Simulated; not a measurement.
Input for the program (plane-wave DFT, PAW):

```yaml
crystal:
  lattice:
    - [4.2262096492, 0.0, 0.0]
    - [-2.1131048246, 3.660004918, 0.0]
    - [0.0, 0.0, 5.9167824268]
  atoms:
    - { symbol: Mn, position: [0.0, 0.0, 0.0], spin: 4.26 }
    - { symbol: Mn, position: [0.0, 0.0, 0.5], spin: 4.26 }
    - { symbol: Te, position: [0.3333333333, 0.6666666667, 0.25] }
    - { symbol: Te, position: [0.6666666667, 0.3333333333, 0.75] }
basis:
  ecutwfc: 420
kpoints:
  mp_grid: { grid: [12, 12, 8] }
  band_path:
    path:
      - [[0.0, 0.0, 0.0], [0.5, 0.0, 0.0], [0.33333333, 0.33333333, 0.0], [0.0, 0.0, 0.0], [0.0, 0.0, 0.5], [0.5, 0.0, 0.5], [0.33333333, 0.33333333, 0.5], [0.0, 0.0, 0.5]]
      - [[0.5, 0.0, 0.5], [0.5, 0.0, 0.0]]
      - [[0.33333333, 0.33333333, 0.5], [0.33333333, 0.33333333, 0.0]]
    npoints: 14
hamiltonian:
  xc: pbe
scf:
  occupations: { method: gaussian, width: 0.1 }
  n_extra_bands: 10
output:
  forces: true
  stress: true
  eigenvalues: true
  populations: true
  dos: { projected: true, de: 0.02, nscf_kmesh: { grid: [18, 18, 12] } }
  bader: true
  write_density: true
  write_potential: true
  elf: true
  volumetric_format: npy
magnetization:
  spin_polarized: true
checkpoint:
  read: start.run
  write: ck
  compress: false
  write_wavefunctions: false
  write_every: 100000
```

Run as
```bash
dft run input.yaml --threads 1 --pin off --max-ram 2560MiB --backend cpu --events-out ev --progress --plain --runs-dir out
```

All numbers below come from DFT PBE, scalar-relativistic, plane waves, PAW.

Abridged output:

```
Warning: the band count 41 (scf.n_extra_bands) hosts the net moment |M| = 8.5200 μB (N_el = 62) but caps the reachable moment at 2·n_bands − N_el = 20.0000 μB, below the 43 bands that the automatic rule leaves for it — a moment growing past the seed, or the majority channel's smearing tail, pins there with fewer empty majority states than that count leaves; raise or omit scf.n_extra_bands unless the cap is intended
Warning: checkpoint.read: spin seed differs: saved 740fdb4c76d3…, current 3d895520bfea…; the loaded state replaces the seed-built initial guess (but the starting_ns of a DFT+U solve that opens without the state's occupation matrices), so the run may converge into the producing seed's basin, or, where the symmetry group that follows from this deck's starting moments and starting_ns does not hold the saved magnetisation, lose that magnetisation at its first build. Where atoms have moved since the state was saved, this difference can also decide whether moments are moved with them. A self-consistent run of this deck without the state starts from its starting moments and, under a DFT+U term, its ...
scf.n_extra_bands = 10 over 31 filled bands (N_el = 62.0): the run solves 41 bands
Pseudopotentials: kind: paw
Pseudopotential: Mn, paw, valence charge 15, recommended cutoff 420 eV (normal)
Pseudopotential: Te, paw, valence charge 16, recommended cutoff 420 eV (normal)
Functional definition: PBE
Crystal: 4 atoms, lattice volume = 91.520 Å³
Basis set: ecut = 420 eV, 1753 PW (Γ), exchange–correlation on 60×60×80 points (8 copies of the dense FFT grid, shifted against one another)
Bands: 41, of which v1, the nominal top of the filled ones, is band 31 counted from 1 (30 counted from 0)
Symmetry: 24 space group operations
Space group: P63/mmc (ITA 194), of the structure as read, at distance tolerance 4.5e-5 Å
Magnetic group: BNS 194.263 (UNI 1493), of the structure as read, at distance tolerance 4.5e-5 Å
k-points: 95 of 1152
Initial density: read from a saved state, or passed on in memory by an earlier SCF of this step, an earlier step, the calling program or the single point that the run made first
Stability of the state it starts from, as read at its close in the collinear treatment: not read negative (Ritz values of 1 − χ₀K, real part plus size of imaginary part, from 0.36 to 0.65, by its mixing steps under the symmetry group of the SCF that read it); its run was given moments
Starting moments: Σ|m| = 8.52 μB on 2 of 4 sites; this step starts from the density that it was given
Initial wavefunctions: pseudopotential atomic-orbital guess
Functional: x = pbe(κ = 0.804, μ = 0.21951497), c = pbe(β = 0.06672455)
SCF iter   1: F=—  HF=-21757.821721 eV  |F-HF|=—  |Δ(HF+E_count)|=         —  Δρ=6.69e-7 (↑6.69e-7 ↓1.51e-7) dr2=2.68e-10  dr2_m=9.97e-11  M=8.181 μB ∫|m|=8.261 μB  β_m=0.30  ethr=1.19e-7  ⟨swp⟩=4.0  Hψ=51671  notcnv=0
spin=Collinear: Kerker preconditioning applied to the charge; magnetization (m = ρ↑ − ρ↓) channel mixes plain (no charge-response kernel on spin).
SCF iter   2: F=-21757.821721 eV  HF=-21757.821721 eV  |F-HF|=1.46e-10  |Δ(HF+E_count)|=   2.84e-8  Δρ=3.51e-7 (↑3.51e-7 ↓1.26e-7) dr2=1.29e-10  dr2_m=1.14e-11  M=8.181 μB ∫|m|=8.261 μB  ethr=1.00e-12  ⟨swp⟩=11.2  Hψ=52161  notcnv=0
SCF 1 converged in 2 iterations: F = -21757.821721 eV  dr2 = 1.29e-10
SCF converged after 2 iterations
Magnetization: 8.1812 μB (35.0906 up, 26.9094 down)
Absolute magnetization: 8.2600 μB (∫|ρ↑−ρ↓|, with the PAW one-centre terms)
Spin contamination: 0.1905 ħ² per cell (⟨S²⟩ above its minimum at these occupations)
Per-site moments (μB) at R_I (Å): [(3.87640030, 1.17700900), (3.87640030, 1.17700900), (0.00625186, 1.17700900), (0.00625186, 1.17700900)]
Free energy (F): -21757.821721 eV
Harris-Foulkes:  -21757.821721 eV  (|F-HF|=1.46e-10)
Internal energy: -21757.809637 eV  (E = F + TS)
E sigma→0 (E₀):  -21757.815679 eV
Entropy (-TS):   -0.012085 eV (-3.021 meV/atom)
Fermi energy:    12.051295 eV
--- Per-component energies (eV) ---
  E_band       = -1013.690732
  E_kinetic    = 965.315135
  E_local      = -6682.801826  (includes V_loc(G=0)·N_el)
  E_nonlocal   = -118.558502
  E_hartree    = 3347.495842
  E_xc         = -472.001359
  E_vxc        = -494.098101  (∫ρ·V_xc dr)
  E_paw        = -11938.306732  (= ΣΔE_a)
  E_vpaw       = -1378.539724  (= ΣTr[D̂ρ^β])
  E_aug_tail   = -0.000395  (compensation charges beyond the density's cutoff)
  E_ewald      = -6858.951800
  E_smearing   = -0.012085  (= −TS)
--- Forces (eV/Å), atoms counted from 1 ---
  atom   1  Mn     0.00000000     0.00000000     0.00000000
  atom   2  Mn     0.00000000     0.00000000     0.00000000
  atom   3  Te     0.00000000     0.00000000     0.00000000
  atom   4  Te     0.00000000     0.00000000     0.00000000
--- Stress (GPa, compression-positive) ---
        0.007932       0.000000       0.000000
        0.000000       0.007932       0.000000
        0.000000       0.000000      -0.008219
  P = ⅓ Tr σ = 0.0025 GPa (0.025 kbar)
--- Band table (eV; the first three rows and the last of 190) ---
  k-point 0 ↑: bands = ["-69.4964", "-69.4915", "-38.3643", "-38.3643", "-38.3586", "-38.3586", "-38.0758", "-38.0141", "-25.2620", "-25.2620", "-25.2614", "-25.2614", "-25.2546", "-25.2546", "-25.2475", "-25.2475", "-25.2368", "-25.2368", "-1.2016", "0.8252", "5.6263", "7.3682", "7.3682", "8.4672", "8.7263", "8.7263", "8.9314", "8.9314", "9.6314", "9.6314", "10.5869", "10.5869", "10.8517", "12.1084", "12.5309", "12.5309", "13.7557", "13.8326", "16.3772", "16.3772", "18.2753"]
  k-point 1 ↑: bands = ["-69.4962", "-69.4917", "-38.3641", "-38.3641", "-38.3588", "-38.3588", "-38.0734", "-38.0165", "-25.2620", "-25.2620", "-25.2615", "-25.2615", "-25.2543", "-25.2543", "-25.2477", "-25.2477", "-25.2368", "-25.2368", "-1.1489", "0.6980", "5.8350", "7.4088", "7.4088", "8.5013", "8.7496", "8.7496", "8.8401", "8.8401", "9.5256", "9.5256", "10.7431", "10.7738", "10.7738", "11.6381", "12.4991", "12.4991", "13.8890", "14.2067", "16.3413", "16.3413", "17.9191"]
  k-point 2 ↑: bands = ["-69.4957", "-69.4922", "-38.3635", "-38.3635", "-38.3594", "-38.3594", "-38.0668", "-38.0232", "-25.2620", "-25.2620", "-25.2617", "-25.2617", "-25.2534", "-25.2534", "-25.2484", "-25.2484", "-25.2368", "-25.2368", "-0.9930", "0.3791", "6.3918", "7.5290", "7.5290", "8.5693", "8.5957", "8.5957", "8.8171", "8.8171", "9.3548", "9.3548", "10.4729", "10.7896", "11.1572", "11.1572", "12.3977", "12.3977", "14.2371", "14.7754", "16.2838", "16.2838", "17.3193"]
  k-point 94 ↓: bands = ["-65.3931", "-65.3931", "-34.2680", "-34.2680", "-34.2677", "-34.2677", "-34.1620", "-34.1620", "-25.2555", "-25.2555", "-25.2554", "-25.2554", "-25.2428", "-25.2428", "-25.2424", "-25.2424", "-25.2291", "-25.2291", "0.5264", "0.5264", "6.8510", "6.8510", "7.1278", "7.1278", "9.8385", "9.8385", "12.3262", "12.3262", "12.6092", "12.6092", "13.0133", "13.0133", "13.1442", "13.1442", "14.8872", "14.8872", "16.7228", "16.7228", "17.2746", "17.2746", "19.2757"]
--- Löwdin populations: 4 sites ---
  site symbol q [e]    m [muB]
     0     Mn     14.3005     4.0233
     1     Mn     14.3005     4.0233
     2     Te     16.4935     0.0350
     3     Te     16.4935     0.0350
  spilling = 0.006644 (of n_electrons = 62.000000)
--- Bader charges: 4 sites ---
  site symbol charge [e]  shift [e]    m [muB]
     0     Mn      0.6957     0.0006     3.9828
     1     Mn      0.6957     0.0006     3.9828
     2     Te     -0.6957     0.0006     0.1078
     3     Te     -0.6957     0.0006     0.1078
  estimated error of the sums over rays = 4.4e-4 e
```

Self-consistency was reached.

The run starts from the saved density of an earlier one, so iterations and time are fewer than from atoms.

Spin-orbit coupling is left out, which matters for the bands of heavy elements. Moments started parallel, and an antiferromagnetic order may lie lower.

The run behind this (4 atoms in its input, 2 SCF iterations) took 3.1 min on one thread (processor not recorded). The program was a development build.
